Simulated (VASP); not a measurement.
Crystal: Mn3AgN.

```
Ag Mn N
1.0
     4.01950    0.00000    0.00000
     0.00000    4.01950    0.00000
     0.00000    0.00000    4.01950
Ag Mn N
1 3 1
Direct
  0.00000 0.00000 0.00000
  0.50000 0.50000 0.00000
  0.50000 0.00000 0.50000
  0.00000 0.50000 0.50000
  0.50000 0.50000 0.50000
```

Program: VASP 6.6.1. Alike in all runs: task band structure; potentials or basis VASP PAW PBE potentials, release 64 (Ag, Mn_pv, N); spin collinear, ferromagnetic start; cell as given; k mesh 5 × 5 × 5; cutoff (eV) 520; smearing fermi-dirac 0.05 eV.

**Question.** Order these runs on this cell by their pressure, lowest first.
A. level TPSS
B. level SCAN
C. level r2SCAN

**Answer.** A (-4.5 GPa), B (-1.0 GPa), C (1.6 GPa).

Caveats: the PAW data sets were made with another functional, which shifts forces and pressure a little; only a ferromagnetic start was run, and an antiferromagnetic order may lie lower in energy.

Wall times with 5 atoms in the input: r2SCAN band structure, 6.8 min; TPSS band structure, 7.4 min; SCAN band structure, 7.9 min. They ran on one MPI rank of AMD EPYC 9R45 (Zen 5). This isn't a like-for-like benchmark. The hosts were shared, so the times are rough.
